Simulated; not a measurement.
Low-index surfaces of LiPb, space group R-3m (No. 166). Relaxed bulk:

```
Li Pb
1.0
     2.52766    1.45934    2.06454
    -2.52766    1.45934    2.06454
     0.00000   -2.91869    2.06454
Li Pb
1 1
Direct
  0.50000 0.50000 0.50000
  0.00000 0.00000 0.00000
```

Miller indices refer to the conventional cell, a = 5.055 Å, b = 5.055 Å, c = 6.194 Å, α = 90.00°, β = 90.00°, γ = 120.00°.

Computed with an electronic-structure code, DFT PBE, scalar-relativistic, plane waves, PAW. Cutoff 420 eV, Γ-centred meshes, Gaussian smearing of 0.10 eV, no spin polarisation.

All atoms of each slab relax at the bulk's in-plane cell, with a dipole correction; γ is the mean of a slab's two faces. Bonds are neighbours within 10 % of the shortest distances in the bulk.

Q: How do these faces compare: (100), ending in LiPb; (110), ending in LiPb?

A: 
| face | planes | thickness (Å) | area (Å²) | cut bonds per Å² | γ as cut (J/m²) | γ relaxed (J/m²) | work function, top (eV) |
| --- | --- | --- | --- | --- | --- | --- | --- |
| (100), ending in LiPb | 7 | 8.8 | 31.31 | 0.256 | 0.52 | 0.46 | 3.61 |
| (110), ending in LiPb | 5 | 10.1 | 18.08 | 0.221 | 0.45 | 0.44 | 3.70 |

Faces whose slabs rebuild by over 0.8 Å, distort in their middle or lose their symmetry through the k mesh, and polar cuts of insulators, are left out. Of the terminations computed for a plane the cheapest is shown. Bulk energies on two k meshes leave up to 0.03 J/m² open.

The slabs are thin, so differences under about 0.05 J/m² or 0.1 eV aren't settled, and faces are 1×1 cells, without the reconstructions that some real ones have. Spin-orbit coupling is left out, which matters for the bands of heavy elements.

Wall time of the runs, where recorded: PBE cell relaxation (2 runs, 2 atoms), 13 to 16 s each; PBE single point (4 runs, 2 to 14 atoms), 4.5 to 57 s each; PBE relaxation (2 runs, 10 to 14 atoms), 2.7 to 5.6 min each. They ran on 2 threads of Arm Neoverse V1 or Arm Neoverse V2. Launch command: `dft run input.yaml --threads 2 --pin off --max-ram 5632MiB --backend cpu --events-out ev --progress --plain --runs-dir out`. Each time covers all that its run computed. The hosts were shared, and the program was a development build.
